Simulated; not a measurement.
## Pressure coefficients of MgSe

Space group P6_3mc (No. 186). a = 4.221 Å, b = 4.221 Å, c = 6.817 Å, α = 90.00°, β = 90.00°, γ = 120.00°
```tsv
atom	site	symmetry	x	y	z
Mg	2b	3m.	0.6667	0.3333	0.4983
Se	2b	3m.	0.6667	0.3333	0.8767
```

The runs use the primitive cell with vectors (4.221, 0.000, 0.000), (-2.111, 3.656, 0.000), (0.000, 0.000, 6.817) Å, to which the k mesh refers.

The structure is hexagonal, space group P6_3mc (No. 186). Conventional cell: a = 4.221 Å, b = 4.221 Å, c = 6.817 Å, α = 90.00°, β = 90.00°, γ = 120.00°. Around Mg (site symmetry 3m) lie 4 Se at 2.57 to 2.58 Å. Se (site symmetry 3m) has 4 Mg at 2.57 to 2.58 Å as nearest neighbours.

Structure from Materials Project entry mp-1018040 (possibly hypothetical), not relaxed further.

Computed with DFT, PBE, all-electron LAPW, scalar-relativistic.

The runs use a Γ-centred 7×7×4 k mesh, Fermi–Dirac smearing of 0.01 eV, basis error target 0.5 meV/atom, no spin polarisation.

The cell is scaled evenly with fractional coordinates held. Semilocal gaps are too small, but their slopes carry over better.

| V/V(cell) | P (GPa) | gap on the k mesh (eV) |
| --- | --- | --- |
| 0.9400 | 4.59 | 2.938 |
| 0.9600 | 3.32 | 2.842 |
| 0.9800 | 2.17 | 2.750 |
| 0.9900 | 1.64 | 2.705 |
| 1.0000 | 1.13 | 2.661 |
| 1.0100 | 0.65 | 2.618 |
| 1.0200 | 0.19 | 2.576 |
| 1.0400 | -0.66 | 2.493 |

(1) From the rows at 0.9900 and 1.0100, what is the bulk modulus at the cell's volume?

(2) What are the gap's volume deformation potential and pressure coefficient?

(3) Predict the row at V/V(cell) = 1.0600. How far is a linear estimate of P off?

Results:

(1) B = −ΔP/Δln V = −[(0.65) − (1.64)]/0.02000 = 49.5 GPa.

(2) dEg/dln V = (2.618 − 2.705)/0.02000 = -4.35 eV, and dEg/dP = −(dEg/dln V)/B = 88 meV/GPa: pressure widens the gap.

(3) P = -1.44 GPa, gap 2.414 eV. The linear estimate P(cell) − B ln(V/V(cell)) = -1.75 GPa misses by 0.31 GPa, since the modulus falls on expansion.

Time and hardware: 9 timed runs behind this (inputs of 4 atoms) took 35 to 73 s of wall time each (median 46 s), on one thread of various Arm Neoverse and Intel Xeon processors. Launch command of the longest: `dft run input.yaml --threads 1 --pin off --max-ram 4096MiB --backend cpu --events-out ev --progress --plain --runs-dir out`. The hosts were shared, so the times are rough. The program was a development build.
